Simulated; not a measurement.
Runs of the program on GdP. It takes space group Fm-3m (No. 225, cubic). Conventional cell: a = 5.740 Å, b = 5.740 Å, c = 5.740 Å, α = 90.00°, β = 90.00°, γ = 90.00°. Gd (site symmetry m-3m) is surrounded by 6 P at 2.87 Å. P (site symmetry m-3m) has 6 Gd at 2.87 Å as nearest neighbours. The cell comes from a database or a generator and needn't be the stable form of this composition.

```csv
task,level,U,cell,hubbard projectors,double counting,target pressure (GPa),gap on the mesh (eV),pressure (GPa),moment (μB)
density of states,PBEsol+U,Gd f U = 3 eV,as given,ortho-atomic (the default),fll (the default),-,none,(a),7.01
density of states,PBEsol+U,Gd f U = 8 eV,as given,ortho-atomic (the default),fll (the default),-,none,-3.0,7.02
relaxation of cell and atoms,PBE,-,relaxed to 20 GPa,-,-,20,none,20.0,6.92
density of states,PBEsol+U,Gd f U = 6 eV,as given,ortho-atomic (the default),fll (the default),-,none,(b),7.01
single point,PBE,-,as given,-,-,-,none,-0.3,6.99
density of states,PBEsol,-,as given,-,-,-,none,(c),6.98
density of states,PBEsol+U,Gd f U = 4 eV,as given,ortho-atomic (the default),fll (the default),-,none,-3.3,7.01
relaxation of cell and atoms,PBE,-,relaxed to 30 GPa,-,-,30,none,30.0,6.92
density of states,PBEsol+U,Gd f U = 2 eV,as given,ortho-atomic (the default),fll (the default),-,none,-3.5,7.00
density of states,PBEsol+U,Gd f U = 5 eV,as given,ortho-atomic (the default),fll (the default),-,none,-3.3,7.01
```

Alike in all rows: potentials or basis built-in PAW; spin collinear, ferromagnetic start; k mesh 6 × 6 × 6; cutoff (eV) 420; smearing fermi-dirac 0.05 eV.

Task: Fill in the values left out.

Result: (a) -3.4; (b) -3.2; (c) -3.6.

Caveats: spin-orbit coupling is left out, which moves the levels of the heavy elements; a cell with one magnetic atom can't hold antiferromagnetic order, which such compounds often take; the PAW data sets come from PBE, with cores solved anew for the run's functional, which leaves a small shift of forces and pressure (some runs); the magnetic or orbital state may not be the lowest (some runs); without U or exact exchange the f levels are misplaced, which can shift volumes (some runs); the plane-wave basis is chosen anew once the cell has moved, so the energies of steps on either side of that aren't comparable (some runs).

A k mesh can miss the band edges, and the runs leave out spin-orbit coupling on Gd.

A gap of «none» marks a metal or a gap under the smearing width.

Run times: 10 timed runs behind this (inputs of 2 atoms) needed 2 to 6.7 s of wall time each (median 2.8 s), on 2 threads of Arm Neoverse V2. For example: PBE single point, 2 s; PBE cell relaxation (2 runs), 6.7 s each. Launch command: `dft run input.yaml --threads 2 --pin off --max-ram 5632MiB --backend cpu --events-out ev --progress --plain --runs-dir out`. This isn't a like-for-like benchmark. The hosts were shared with other jobs. The program was a development build.
